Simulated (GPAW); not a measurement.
Crystal: CrBr2.

```
Br Cr
1.0
     3.74467   -1.83106    0.00000
     3.74467    1.83106    0.00000
    -0.72685    0.00000    6.46595
Br Cr
2 1
Direct
  0.35423 0.35423 0.76677
  0.64577 0.64577 0.23323
  0.00000 0.00000 0.00000
```

The cell is a database's computed one.

- Program: GPAW 26.7.0
- Task: single point
- Functional: PBE
- Potentials or basis: GPAW PAW data sets (gpaw-data 1.2.1)
- Cutoff: 600 eV
- Basis: pw
- k mesh: 8 × 8 × 4
- Occupations: fermi-dirac, width 0.05 eV
- Spin: collinear spin, ferromagnetic start
- Starting moments: [0.0, 0.0, 3.0] μB

On this cell: pressure -0.2 GPa; largest force 0.111 eV/Å; net moment 4.00 μB per cell; site moments Br -0.02; Cr +3.46 μB; band gap on the k mesh 0.47 eV, indirect (least direct gap 0.66 eV).

The same run follows on a disturbed copy (atoms moved at random, drawn with an rms of 0.05 Å):

```
Br Cr
1.0
     3.74467   -1.83106    0.00000
     3.74467    1.83106    0.00000
    -0.72685    0.00000    6.46595
Br Cr
2 1
Cartesian
  2.0487 0.0020 4.9548
  4.7354 -0.0410 1.4943
  -0.0148 -0.0380 -0.0192
```

Q: What changes?

A: The energy moves by +4.5 meV/atom; pressure -0.6 GPa; largest force 0.338 eV/Å; net moment 4.00 μB per cell; site moments Br -0.02; Cr +3.47 μB; band gap on the k mesh 0.41 eV, indirect (least direct gap 0.57 eV).

Forces on the atoms (eV/Å):
```
Br   0.077 -0.164  0.110
Br  -0.182  0.020 -0.284
Cr   0.105  0.144  0.175
```

Stress tensor (GPa, compression positive):
```
-0.47  0.24 -0.65
 0.24 -0.80  0.48
-0.65  0.48 -0.62
```

Caveats: this functional lacks dispersion, which binds the layers, so the pressure and a relaxed spacing across them are unreliable (some runs).

A k mesh can miss the band edges.

Time and hardware: of two timed runs behind this (PBE single point; inputs of 3 atoms), the shorter took 3 min of wall time and the longer 4.9 min, on one thread of Arm Neoverse V2. The hosts were shared with other jobs, which can slow a run.
